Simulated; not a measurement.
# Compressing K2Se: a fit and a missing row

K2Se, Fm-3m, a = 7.745 Å. The program: PBE, PAW, 420 eV, Γ-centred 6×6×6 mesh on 3 atoms, Gaussian smearing 0.02 eV; no spin polarisation. Symmetry fixes shape and atoms, so the cell is only scaled; pressure is positive in compression.

| V (Å³/atom) | P (GPa) |
| --- | --- |
| 34.069 | 2.70 |
| 35.230 | 1.85 |
| 36.392 | ? |
| 37.553 | 0.53 |
| 38.715 | 0.01 |
| 39.876 | -0.43 |
| 41.038 | -0.81 |
| 42.586 | -1.22 |

Take V0 = 38.715 Å³/atom, count pressures from its P0 = 0.01 GPa, fit the third-order Birch–Murnaghan form to the other rows, and predict the missing pressure.

With the Eulerian strain f = ½[(V0/V)^(2/3) − 1] and y = (P − P0)/[3f(1 + 2f)^(5/2)], the form is the line y = B0 + 1.5 B0 (B0′ − 4) f. Rows (f, y): 0.04448, 16.29; 0.03245, 16.15; 0.01026, 16.06; -0.00975, 15.80; -0.01905, 15.81; -0.03078, 15.61. Means f = 0.004602, y = 15.953; Σ(Δf)² = 0.004415, ΣΔfΔy = 0.03724; the slope is their ratio. y = 15.91 + 8.436 f GPa, so B0 = 15.9 GPa and B0′ = 4 + 2 × (8.436)/(3 × 15.91) = 4.35. At V = 36.392, f = 0.02106, y = 16.088 and P = 1.14 GPa. The run gave 1.14 GPa, the same to the digits shown.

Cost: 8 runs of about 0.34 core-minutes in all, on Arm Neoverse V2 (shared hosts).